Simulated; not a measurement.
## Piezoelectric tensor of AlP at 8 GPa (stress–strain coefficients)

Theory: DFT PBE, scalar-relativistic, plane waves, PAW. Plane waves to 420 eV; Γ-centred k mesh 12×12×6; fixed occupations. No spin polarisation.

The cell, relaxed at 8 GPa:
```xyz
4
Lattice="3.7820 0.0000 0.0000 -1.8910 3.2753 0.0000 0.0000 0.0000 6.2146" Properties=species:S:1:pos:R:3 pbc="T T T"
Al    0.0000    2.1836    0.0016
Al    1.8910    1.0918    3.1089
P     0.0000    2.1836    2.3289
P     1.8910    1.0918    5.4361
```

Other phases may be more stable at this pressure.

**Question.** Give the relaxed-ion proper piezoelectric stress tensor e_iJ (C/m², Voigt columns xx yy zz yz xz xy).

**Answer.**
```
x    0.000  0.000  0.000  0.000 -0.147  0.000
y    0.000  0.000  0.000 -0.147  0.000  0.000
z   -0.183 -0.183  0.339  0.000  0.000  0.000
```
Signs follow the orientation of the cell as given.

**Question.** With the elastic constants (GPa, Voigt order)
```
178.8  89.8  71.6   0.0   0.0   0.0
 89.8 178.8  71.6   0.0   0.0   0.0
 71.6  71.6 203.5   0.0   0.0   0.0
  0.0   0.0   0.0  34.5   0.0   0.0
  0.0   0.0   0.0   0.0  34.5   0.0
  0.0   0.0   0.0   0.0   0.0  44.5
```
find the strain coefficients d = e·C⁻¹ (pC/N).

**Answer.**
```
x    0.00  0.00  0.00  0.00 -4.26  0.00
y    0.00  0.00  0.00 -4.26  0.00  0.00
z   -1.39 -1.39  2.64  0.00  0.00  0.00
```

This wurtzite form isn't the usual stable structure of the compound at low pressure.

Cost: 1 run of about 9.3 core-minutes, on Arm Neoverse V1 (shared hosts).